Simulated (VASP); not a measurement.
# Excitations by TDDFT: compounds in the zincblende structure

PBE, TDDFT by the Casida equation, VASP 6.6.1. Kernel: local xc kernel. Cutoff, mesh and other numerical settings are chosen for each system.

| System | First bright excitation (eV) | First excitation (eV) |
|---|---|---|
| BN | 8.78 | 8.78 |
| GaN | 1.72 | 1.72 |
| SiC | 4.54 | 4.54 |
| GaP | 1.83 | 1.83 |
| InP | 0.70 | 0.70 |
| BAs | 3.27 | 3.27 |
| GaAs | 0.51 | 0.51 |
| ZnSe | 1.28 | 1.28 |
| BeTe | 3.58 | 3.57 |

Limits: A local kernel gives no bound excitons in a crystal; noted for BN, SiC, BAs, BeTe: the pairs hold 4 valence and 8 conduction bands, and what lies beyond is missing from ε; the meshes are coarse for spectra: peaks stand apart that denser ones merge, and ε at zero frequency can come out too high, most of all with small gaps; noted for GaN, InP, GaAs, ZnSe: the pairs hold 6 valence and 8 conduction bands, and what lies beyond is missing from ε; spin-orbit coupling is left out, which matters most with heavy elements; noted for GaP: the pairs hold 2 valence and 4 conduction bands, and what lies beyond is missing from ε; noted for GaP: so few valence bands can cut through the threefold valence top of a cubic crystal, which spoils intensities and symmetry.

## Input for BAs

INCAR.step1:
```
ALGO = Normal
CSHIFT = 0.1
EDIFF = 1E-7
ENCUT = 320
GGA = PE
ISMEAR = 0
KPAR = 4
LASPH = True
LCHARG = False
LOPTICS = True
LWAVE = True
NBANDS = 16
NEDOS = 2000
PREC = Accurate
SIGMA = 0.02
```

INCAR.step2:
```
ALGO = TDHF
ANTIRES = 0
CSHIFT = 0.15
EDIFF = 1E-7
ENCUT = 320
ENCUTGW = 150
GGA = PE
IBSE = 2
ISMEAR = 0
ISTART = 1
KPAR = 4
LADDER = False
LASPH = True
LCHARG = False
LFXC = True
LHARTREE = True
LWAVE = False
NBANDS = 16
NBANDSO = 4
NBANDSV = 8
NBSEEIG = 4
NOMEGA = 1000
OMEGAMAX = 25
PREC = Accurate
PRECFOCK = Normal
SIGMA = 0.02
```

KPOINTS:
```
Automatic mesh
0
Gamma
  8 8 8
  0 0 0
```

POSCAR:
```
BAs
1.0
    0.0000000000      2.3885000000      2.3885000000
    2.3885000000      0.0000000000      2.3885000000
    2.3885000000      2.3885000000      0.0000000000
As B
1 1
Direct
    0.7500000000      0.7500000000      0.7500000000
    0.0000000000      0.0000000000      0.0000000000
```

Commands (each step's output is kept before the next begins):
```
cat potpaw_PBE.64/As_GW/POTCAR potpaw_PBE.64/B_GW/POTCAR > POTCAR
cp INCAR.step1 INCAR
mpirun -np 4 vasp_std > vasp.out
cp INCAR.step2 INCAR
mpirun -np 4 vasp_std > vasp.out
```

Cost: 9 timed runs behind this (inputs of 2 atoms) took 2.2 to 31 min of wall time each (median 4.6 min), on 4 MPI ranks of various AMD EPYC and Intel Xeon processors. The hosts were shared, so the times are rough.
